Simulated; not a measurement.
Crystal: Zr2BN.

```
CELL_PARAMETERS angstrom
1.66778 0.96289 5.53544
-1.66778 0.96289 5.53544
0.00000 -1.92579 5.53544
ATOMIC_POSITIONS crystal
Zr 0.74754 0.74754 0.74754
Zr 0.25246 0.25246 0.25246
N 0.00000 0.00000 0.00000
B 0.50000 0.50000 0.50000
```

The cell comes from a database or a generator and needn't be the stable form of this composition.

Below is the output of the program for this cell. Logs are shortened: lines on timing, memory, paths and dates and some standing lists are left out, and cuts for length are marked.

```text
Warning: RAYON_NUM_THREADS=2 ignored (pool sized by the plan → 2); use --threads N
LAPW: plane waves up to 8.311 Å⁻¹, error target 2.0e-3 eV per atom; small_component_spin mean_spin; B in spheres of 1.091 Å, 5 of its electrons in bands, Dirac shells []; N in spheres of 1.044 Å, 7 of its electrons in bands, Dirac shells []; Zr in spheres of 1.233 Å, 30 of its electrons in bands, Dirac shells [] (how accurate: hamiltonian.pseudopotentials.lapw.basis_error, Limitations)
Engine: dft, aarch64-unknown-linux-gnu
Pseudopotentials: kind: all_electron
Pseudopotential: Zr, LAPW, valence charge 30, lapw/all_electron/scalar/gaussian/Zr, Koelling and Harmon's equation, gaussian nucleus
Pseudopotential: N, LAPW, valence charge 7, lapw/all_electron/scalar/gaussian/N, Koelling and Harmon's equation, gaussian nucleus
Pseudopotential: B, LAPW, valence charge 5, lapw/all_electron/scalar/gaussian/B, Koelling and Harmon's equation, gaussian nucleus
Functional definition: PBEsol
  exchange = pbesol_x
  correlation = pbesol_c
Crystal: 4 atoms, lattice volume = 53.336 Å³
Basis set: ecut = 263.1634834093146 eV, 525 PW (Γ), FFT grids on a1−a3, a2−a3, a3, exchange–correlation at level 2
Bands: 44, of which v1, the nominal top of the filled ones, is band 36 counted from 1 (35 counted from 0)
[... 98 lines left out ...]
--- Forces (eV/Å), atoms counted from 1 ---
  atom   1  Zr    -0.00000000    -0.00000000    -0.26419666
  atom   2  Zr     0.00000000    -0.00000000     0.26419666
  atom   3  N      0.00000000    -0.00000000    -0.00000000
  atom   4  B      0.00000000     0.00000000    -0.00000000
  max |Σ_I F_I| component: 2.31e-18 eV/Å
--- Band table (eV; the first three rows and the last of 85) ---
  k-point 0: bands = ["-381.5646", "-381.5646", "-359.1998", "-294.6930", "-294.6930", "-294.6930", "-294.6930", "-294.6930", "-294.6930", "-154.6110", "-152.1271", "-152.1271", "-152.1271", "-152.1271", "-152.1267", "-152.1267", "-152.1164", "-152.1164", "-152.1164", "-152.1164", "-32.1693", "-32.0800", "-10.7483", "-9.9909", "-9.9909", "-9.9533", "-9.9205", "-9.9205", "1.8051", "9.3949", "10.3844", "12.2943", "12.2943", "16.4130", "16.7998", "16.9755", "16.9755", "17.2717", "17.2717", "18.6193", "18.6193", "20.2795", "20.2795", "20.6173"]
  k-point 1: bands = ["-381.5646", "-381.5646", "-359.1998", "-294.6930", "-294.6930", "-294.6930", "-294.6930", "-294.6930", "-294.6930", "-154.6110", "-152.1271", "-152.1271", "-152.1271", "-152.1271", "-152.1267", "-152.1267", "-152.1164", "-152.1164", "-152.1164", "-152.1164", "-32.1591", "-32.0751", "-10.7116", "-10.0640", "-10.0063", "-10.0018", "-9.9619", "-9.9380", "1.8835", "9.3098", "10.6607", "12.3556", "12.4244", "15.5120", "15.9540", "16.4015", "16.8022", "17.8525", "17.8585", "19.1476", "19.4364", "19.7618", "20.1447", "21.0340"]
  k-point 2: bands = ["-381.5646", "-381.5646", "-359.1998", "-294.6930", "-294.6930", "-294.6930", "-294.6930", "-294.6930", "-294.6930", "-154.6110", "-152.1271", "-152.1271", "-152.1271", "-152.1271", "-152.1267", "-152.1267", "-152.1164", "-152.1164", "-152.1164", "-152.1164", "-32.1323", "-32.0636", "-10.6129", "-10.2462", "-10.1944", "-10.0448", "-9.9945", "-9.9823", "2.0473", "9.3515", "11.2462", "12.3436", "12.4673", "14.4521", "14.9152", "15.9324", "16.7380", "18.5379", "18.7148", "19.2010", "19.9204", "20.2306", "20.3010", "21.5471"]
  k-point 84: bands = ["-381.5646", "-381.5646", "-359.1998", "-294.6930", "-294.6930", "-294.6930", "-294.6930", "-294.6930", "-294.6930", "-154.6110", "-152.1271", "-152.1271", "-152.1271", "-152.1271", "-152.1267", "-152.1267", "-152.1164", "-152.1164", "-152.1164", "-152.1164", "-32.1292", "-32.1054", "-10.4608", "-10.2757", "-10.0405", "-9.9989", "-9.9851", "-9.9457", "1.9876", "8.7428", "12.1174", "12.4609", "12.5377", "14.0181", "15.1416", "15.7168", "17.1266", "18.0640", "18.5032", "18.9315", "19.1052", "19.5414", "20.7702", "20.9600"]
--- Phonons: 4 displaced members + reference (amplitude 0.01 Å, Σ member SCF iterations 34) ---
  symmetry images taken by strict's conditions (phonons.symmetry_images: auto; settled by no image being taken that strict refuses)
  ASR residual: 7.751e-4 → 0.000e0 eV/Å²; symmetrization residual: 4.638e-4 eV/Å²
  largest component of a force at the reference: 2.6e-1 eV/Å
  ASR residual per site (eV/Å²): 4.78e-4 4.78e-4 7.75e-4 3.73e-4
  Γ frequencies (cm⁻¹): 0.00 0.00 0.00 166.20 166.20 278.20 365.91 365.91 450.25 476.50 476.50 645.31
  density of states and harmonic sums: on the 22×22×22 q-mesh, interpolated from the force constants of a 1×1×1 supercell (no non-analytic term)
  largest difference from the sums on the solved wave vectors: F 4.47e-1 eV, S 7.05e-4 and C_V 2.58e-4 eV/K
  zero-point energy: 0.231349 eV/cell   skipped modes (ω ≤ 0): 3   left out of the sums: 2.35e-5 of the cell's modes: C_V's classical limit lies that fraction below 3 k_B per atom; for a crystal, a wire or a layer, F and S can be off by more, and a phonons.interpolated_qmesh denser along its periods is the remedy for the sampling
```

Question: What input gives this log?

Answer: Phonons with PBEsol, no spin polarisation. The files as run (others can give the same):

input.yaml
```yaml
crystal:
  lattice:
    - [1.6677790856, 0.962892704, 5.5354392023]
    - [-1.6677790856, 0.962892704, 5.5354392023]
    - [0.0, -1.925785408, 5.5354392023]
  atoms:
    - { symbol: Zr, position: [0.74753582, 0.74753582, 0.74753582] }
    - { symbol: Zr, position: [0.25246418, 0.25246418, 0.25246418] }
    - { symbol: "N", position: [0.0, 0.0, 0.0] }
    - { symbol: B, position: [0.5, 0.5, 0.5] }
kpoints:
  mp_grid: { grid: [9, 9, 9] }
scf:
  occupations: { method: fermi_dirac, width: 0.05 }
hamiltonian:
  xc: pbesol
  pseudopotentials: { kind: all_electron, lapw: { basis_error: 0.002 } }
output: {}
phonons:
  method: fd
  supercell: [1, 1, 1]
```

Potentials or basis: all-electron LAPW, scalar-relativistic.
Run with:
```sh
$ dft run input.yaml --threads 2 --pin off --max-ram 8192MiB --backend cpu --events-out ev --progress --plain --runs-dir out
```

Caveat: a metal's response needs a denser mesh.

The PBEsol phonon run behind this needed 7.4 min of wall time on 2 threads of Arm Neoverse V1, with a peak memory of 1 GiB. The host was shared, so the time is rough. The program was a development build.
